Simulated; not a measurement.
YAu: energy less free atoms and pressure against volume per atom

All results are calculated. Periodic Kohn-Sham DFT of a crystal at fixed atoms; pressure and stress are positive in compression; the energy is the free energy less that of spherical unpolarised free atoms; site moments are those in the method's own spheres, positive along +z.

Cell of the first row (space group Pm-3m, No. 221):
```
CELL_PARAMETERS angstrom
3.48630 0.00000 0.00000
0.00000 3.48630 0.00000
0.00000 0.00000 3.48630
ATOMIC_POSITIONS crystal
Y 0.50000 0.50000 0.50000
Au 0.00000 0.00000 0.00000
```

Settings of every row: method all-electron LAPW; functional LDA; relativity scalar; k mesh 10x10x10; filling fermi-dirac; smearing width 0.05 eV; basis error target 1 meV/atom; nucleus gaussian.

Atom start moment: 0 on all atoms.

Limits: no spin-orbit coupling on heavy atoms.

```csv
row,volume per atom (Å³),energy less free atoms (eV/atom),pressure (GPa)
1,21.188,-5.6887,2.924
2,21.638,-5.6935,0.563
3,22.089,-5.6921,-1.55
4,22.315,-5.6892,-2.522
5,22.54,?,?
6,22.765,-5.6796,-4.31
7,22.991,-5.6729,-5.131
8,23.442,-5.6563,-6.639
9,23.892,-5.6357,-7.983
```

Question: what energy less free atoms and pressure should row 5 give?

Worked fit of energy less free atoms. Take u = (V_r/V)^(2/3) − 1 with V_r = 22.54 Å³ an atom, which is twice the finite (Eulerian) strain; such expansions in the strain, on which the Birch-Murnaghan equation of state is built, carry the rest volume and the bulk modulus. The shown rows have u = 0.0421, 0.0276, 0.01357, 0.00671, -0.0066, -0.01312, -0.02582, -0.03809. Least squares give energy less free atoms = −5.68502 − 0.7252 × u + 15.05 × u² + 2.4 × u³ eV/atom; a parabola predicts inner rows, each left out in turn, worse (root mean square 4.5e-05 against 2.6e-05 eV/atom). All shown rows lie on it to the printed digit. Its lowest point lies at u = 0.0240, or V = 21.75 Å³ an atom, and the curvature there gives the bulk modulus at fixed shape and fractions, B = (4/9)(1 + u)² E″(u)/V = 104 GPa. The withheld row has u = 0, so the fit gives −5.68502 − 0.7252 × (0) + 15.05 × (0)² + 2.4 × (0)³ = -5.6850 eV/atom.

The calculation gave -5.685 eV/atom. The fit meets it to the printed digit.

Worked fit of pressure. Take u = (V_r/V)^(2/3) − 1 with V_r = 22.54 Å³ an atom, which is twice the finite (Eulerian) strain; such expansions in the strain, on which the Birch-Murnaghan equation of state is built, carry the rest volume and the bulk modulus. The shown rows have u = 0.0421, 0.0276, 0.01357, 0.00671, -0.0066, -0.01312, -0.02582, -0.03809. Least squares give pressure = −3.4413 + 133.937 × u + 397.27 × u² + 295 × u³ GPa; a parabola predicts inner rows, each left out in turn, worse (root mean square 0.0051 against 0.0021 GPa). The rows lie off it by 0.000, -0.001, 0.000, 0.003, -0.002, 0.000, 0.001, 0.000. The pressure vanishes at u = 0.0240, or V = 21.75 Å³ an atom, and there the bulk modulus at fixed shape and fractions is B = −V dP/dV = (2/3)(1 + u) dP/du = 105 GPa. The withheld row has u = 0, so the fit gives −3.4413 + 133.937 × (0) + 397.27 × (0)² + 295 × (0)³ = -3.441 GPa.

The calculation gave -3.441 GPa. The fit meets it to the printed digit.

Time and hardware: 9 timed runs behind this (inputs of 2 atoms) needed 21 to 37 s of wall time each (median 22 s), on one thread of Arm Neoverse V2. Launch command: `dft run input.yaml --threads 1 --pin off --max-ram 3072MiB --backend cpu --events-out ev --progress --plain --runs-dir out`. The hosts were shared, so the times are rough. The program was a development build.
